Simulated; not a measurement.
**Calculated gradients around a point defect for BAs with Sn replacing As**

Defect: Sn replacing As, cell charge -1, 54 atoms; a supercell of BAs (zinc blende type, F-43m) built from a structure deposited in the COD, with all atoms left at the host's positions.

```cif
data_SnB27As26
_symmetry_space_group_name_H-M 'F-43m'
_symmetry_Int_Tables_number 216
_cell_length_a 14.3310
_cell_length_b 14.3310
_cell_length_c 14.3310
_cell_angle_alpha 90.000
_cell_angle_beta 90.000
_cell_angle_gamma 90.000
loop_
_atom_site_label
_atom_site_type_symbol
_atom_site_symmetry_multiplicity
_atom_site_Wyckoff_symbol
_atom_site_fract_x
_atom_site_fract_y
_atom_site_fract_z
B1 B 16 e 0.4167 0.0833 0.4167
B3 B 24 g 0.7500 0.0833 0.7500
B5 B 48 h 0.7500 0.9167 0.5833
B14 B 4 d 0.7500 0.7500 0.7500
B18 B 16 e 0.0833 0.5833 0.9167
Sn Sn 4 a 0.5000 0.0000 0.5000
As29 As 48 h 0.6667 0.0000 0.6667
As32 As 16 e 0.8333 0.8333 0.6667
As36 As 16 e 0.1667 0.6667 0.8333
As42 As 24 f 0.0000 0.6667 0.0000
```

One atom of each set is listed; the run and its k-mesh use a cell of 54 atoms with edges of 10.13, 10.13, 10.13 Å.

All values are calculated (DFT, PBE, plane waves and PAW, scalar-relativistic, 420 eV cutoff, Γ-centred 2×2×2 k-points, Fermi–Dirac smearing 0.01 eV, cell charge -1), not measured.

C_Q = eQV_zz/h, which is 24.18 MHz for Q = 1 b and V_zz = 10²¹ V/m²; η = (V_xx − V_yy)/V_zz.

Moments used: Q(11B) = 40.59 mb; Q(75As) = 311.0 mb. A dash for C_Q marks nuclei without such a moment.

Task: What gradients do the nuclei at and around the defect feel?

Result: The run is not spin-polarised.

```tsv
site	atoms alike	distance (Å)	to the next image (Å)	V_zz (10²¹ V/m²)	η	C_Q (MHz)
Sn	1	0.00	10.13	0.00	–	–
B1	4	2.07	8.53	-1.29	0.00	-1.26
As29	12	3.38	6.76	-2.41	0.36	-18.1
B5	12	3.96	7.07	0.068	0.75	0.067
As42	6	4.78	7.55	0.30	0.84	2.23
B3	6	5.21	5.21	-0.14	0.99	-0.137
As36	4	5.85	5.85	0.71	0.00	5.31
As32	4	5.85	5.85	0.52	0.00	3.92
B18	4	6.21	6.21	-0.023	0.00	-0.023
B14	1	6.21	6.21	0.00	–	0
```

In the pure host every site is cubic and has no gradient, so all of these come from the defect and its images; values under about 0.05 can also be numerical noise.

The impurity has 4 B at 2.07 Å. Its isomer shift, from the density at the nucleus and a line fitted to measured compounds (rms miss 0.12 mm/s), is 1.33 mm/s against SnO₂, with ΔE_Q = 0.00 mm/s.

The defect repeats with the cell of 54 atoms, so it feels its images. B3, As36, As32, B18 and B14 lie about as near to a second image as to the first, so V_zz and η there (zeros too) aren't those beside a lone defect. A uniform background compensates the cell's charge. Without spin–orbit coupling (the program notes it for Sn) the gradients can shift by some per cent, and by up to a factor of two as the program warns. The neighbours have not yet relaxed around the defect (largest force 2.6 eV/Å), and relaxing can change the values around it severalfold. Where η is near 1 the sign of V_zz means little.

Run time: the run behind this (54 atoms in its input) needed 22 s of wall time on 4 threads of Intel Xeon Platinum 8488C (Sapphire Rapids), with a peak memory of 3.2 GiB. The command was `dft run input.yaml --threads 4 --pin off --max-ram 8192MiB --backend cpu --events-out ev --progress --plain --runs-dir out`. The machine was shared, and the program was a development build.
